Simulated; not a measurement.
**Ni under changes of volume**

One of the cells (10.597 Å³/atom); the others are scaled copies at fixed shape and fractional positions:

```
Ni
1.0
    -1.38372    1.38372    1.38372
     1.38372   -1.38372    1.38372
     1.38372    1.38372   -1.38372
Ni
1
Direct
  0.00000 0.00000 0.00000
```

This isn't the form of Ni at room conditions, which is fcc.

```yaml
Program: an electronic-structure code
Functional: PBEsol
Potentials_or_basis: all-electron LAPW, scalar-relativistic
Cutoff: 339 eV (chosen from the basis error)
Basis_error_allowed: 0.001 eV/atom
k_mesh: 13 × 13 × 13
Occupations: fermi-dirac, width 0.05 eV
Spin: collinear spin, ferromagnetic start
Starting_moments: "[1.0] μB"
```

```csv
volume (Å³/atom),energy over the lowest point (meV/atom),pressure (GPa),moment (μB per cell)
9.962,?,?,?
10.174,5.88,7.0,0.56
10.385,0.00,2.0,0.58
10.597,0.41,-2.4,0.59
10.809,6.42,-6.4,0.60
11.021,17.39,-9.9,0.61
11.233,32.77,-13.0,0.62
```

Problem. What does the run at 9.962 Å³/atom give?

Solution. Energy over the lowest point 18.77 meV/atom; pressure 12.4 GPa; moment 0.52 μB per cell.

Worked out: A Birch-Murnaghan fit of order 3 (a polynomial in V^(-2/3)) to the other rows has its minimum at 10.48 Å³/atom with B0 = V·E''(V) = 224 GPa and B' = 5.0. It gives 18.90 meV/atom at 9.962 Å³/atom, against the run's 18.77, and -dE/dV = 12.8 GPa, against 12.4. A straight line through the other rows of the moment, of slope 0.0539 μB per Å³/atom, extrapolates to 0.55 μB, against the run's 0.52.

Energies are extrapolated to zero smearing.

Cost: 7 timed runs behind this (PBEsol single point) needed 8.6 to 9.7 s of wall time each (median 9.2 s), on 2 threads of Arm Neoverse V1. Launch command: `dft run input.yaml --threads 2 --pin off --max-ram 6144MiB --backend cpu --events-out ev --progress --plain --runs-dir out`. The hosts were shared, so the times are rough. The program was a development build.
